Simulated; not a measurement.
# ZrGa$_{3}$: how the free axis answers a strain

ZrGa$_{3}$, I4/mmm, a = 3.862 Å, c = 9.038 Å. The structure is a COD entry; whether it is the stable form wasn't checked. The program: PBEsol, PAW, 420 eV, Γ-centred 10×10×4 mesh on 8 atoms, Gaussian smearing 0.10 eV; no spin polarisation. Series: biaxial strain in the a-b plane, c and atoms relaxed; x is the strain in per cent. y is the change of c in per cent of 9.038 Å.

```tsv
x (%)	y (%)
-3.0	?
-2.0	1.01
-1.0	0.54
0.0	0.00
1.0	-0.56
2.0	-1.07
3.0	-1.57
```

Fit y = c1 x + c2 x² to the other rows, say what c1 measures, and predict the missing y.

Least squares on the rows shown. y = −0.5206 x − 0.002898 x². With no stress along c, c1 = −2C13/C33 = -0.521. With a term in x³ added, the coefficient of x becomes -0.5460, 5 % more, which shows how far this figure hangs on the form. At x = -3.0 the fit asked for gives 1.54 %. The run gave 1.40 %, so the fit is 0.14 % too high, 4.7 % of the span of the series, against an rms of 0.02 % on the fitted rows. The row lies outside the fitted range. With a term in x³ added, a fit to the same known rows predicts 1.41 %, so most of the miss is curvature that the known rows already hold.

Wall times with 8 atoms in the input, where recorded: PBEsol single point, 26 s; PBEsol cell relaxation (6 runs), 2 to 2.4 min each. They ran on one thread of Arm Neoverse V2. Each time covers all that its run computed. The hosts were shared, and the program was a development build.
